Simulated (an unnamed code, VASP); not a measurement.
## Two plane-wave programs on CdO (Monteponite)

File INCAR:

```
ALGO = Fast
EDIFF = 1E-6
ENCUT = 520
GGA = PE
ISIF = 2
ISMEAR = 0
LASPH = T
LCHARG = F
LREAL = F
LWAVE = F
NELM = 100
PREC = Accurate
SIGMA = 0.019000000000000003
```

Contents of KPOINTS:

```
k-points
0
Gamma
  10 10 10
```

The input POSCAR:

```
CdO
1.0
    0.0000000000      2.3495000000      2.3495000000
    2.3495000000      0.0000000000      2.3495000000
    2.3495000000      2.3495000000      0.0000000000
Cd O
1 1
Direct
    0.0000000000      0.0000000000      0.0000000000
    0.5000000000      0.5000000000      0.5000000000
```

The input input.yaml:

```yaml
crystal:
  lattice:
    - [0.0, 2.3495, 2.3495]
    - [2.3495, 0.0, 2.3495]
    - [2.3495, 2.3495, 0.0]
  atoms:
    - { symbol: Cd, position: [0.0, 0.0, 0.0] }
    - { symbol: O, position: [0.5, 0.5, 0.5] }
hamiltonian:
  xc: pbe
  pseudopotentials: { kind: paw }
kpoints:
  mp_grid: { grid: [10, 10, 10] }
scf:
  occupations: { method: gaussian, width: 0.019 }
output:
  forces: true
  stress: true
  eigenvalues: true
  write_density: true
  write_potential: true
  elf: true
  volumetric_format: npy
```

Alike in both runs: task single point; functional PBE; k mesh 10 × 10 × 10; occupations gaussian, width 0.019 eV; no spin polarisation.

```csv
,VASP,unnamed code
version,VASP 6.6.1,unnamed code
potentials or method,"VASP PAW PBE potentials, release 64 (Cd, O)",unnamed-code PAW
plane-wave cutoff (eV),520,420
valence electrons in the cell,18,26
```

VASP gave:

```
gap on the k mesh at the Fermi level (eV) : none
pressure (GPa)                            : 7.6
```

Q: What did the unnamed code give for the same quantities?

A: gap on the k mesh at the Fermi level (eV): none; pressure (GPa): 6.1.

A gap of «none» marks a metal or a gap that the smearing closes. The functional is the same, so the differences come from potentials, cutoffs and numerics. The two sets of potentials don't hold the same shells in valence.

Caveats: this crystal is a semiconductor, whose small gap the functional closes, so the metal is an error of the method; the pressure holds a Pulay correction of +0.5 GPa for the finite cutoff (unnamed code).

Run times:

|  | VASP | unnamed code |
| --- | --- | --- |
| wall time | not given | 0.94 s |
| run on | 1 core | 2 threads |
| processor | AMD EPYC 7R43 (Zen 3) | Arm Neoverse V1 |
| launch command | `mpirun -np 1 vasp_std > vasp.out` | `dft run input.yaml --threads 2 --pin off --max-ram 5632MiB --backend cpu --events-out ev --progress --plain --runs-dir out` |

Each time is that of a single run on a host shared with other jobs, which can slow it. A run may also have computed things that aren't shown. The unnamed code was a development build.
